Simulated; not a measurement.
The system is ZrPbO3.

```
CELL_PARAMETERS angstrom
4.20893 0.00000 0.00000
0.00000 4.20893 0.00000
0.00000 0.00000 4.20893
ATOMIC_POSITIONS crystal
Pb 0.50000 0.50000 0.50000
Zr 0.00000 0.00000 0.00000
O 0.00000 0.50000 0.00000
O 0.00000 0.00000 0.50000
O 0.50000 0.00000 0.00000
```

The cell is a database's computed one.

Base run:

| Quantity | Value |
| --- | --- |
| Program | unnamed code |
| Functional | PBEsol |
| Potentials or basis | all-electron LAPW, scalar-relativistic |
| Cutoff | 317 eV (chosen from the basis error) |
| Basis error allowed | 0.002 eV/atom |
| k mesh | 6 × 6 × 6 |
| Occupations | fermi-dirac, width 0.05 eV |
| Spin | no spin polarisation |

Its results: band gap on the k mesh 2.19 eV, indirect (least direct gap 2.33 eV); pressure -7.4 GPa.

Task: The run is repeated on the same cell with these changes: functional from PBEsol to r2SCAN. What comes out?

Result: Band gap on the k mesh 2.73 eV, indirect (least direct gap 2.86 eV); pressure -5.6 GPa.

r2SCAN gives the wider gap, since meta-GGAs in the generalised Kohn-Sham scheme recover part of the derivative discontinuity.

Caveats: spin-orbit coupling is left out, which as a rule narrows the gap of such compounds by several tenths of an eV.

Wall-clock times with 5 atoms in the input: PBEsol band structure, 8.5 s; r2SCAN band structure, 11 s. They ran on 4 threads of Intel Xeon Platinum 8488C (Sapphire Rapids). The times give a sense of scale, and aren't a controlled comparison. The hosts were shared, so the times are rough. The program was a development build.
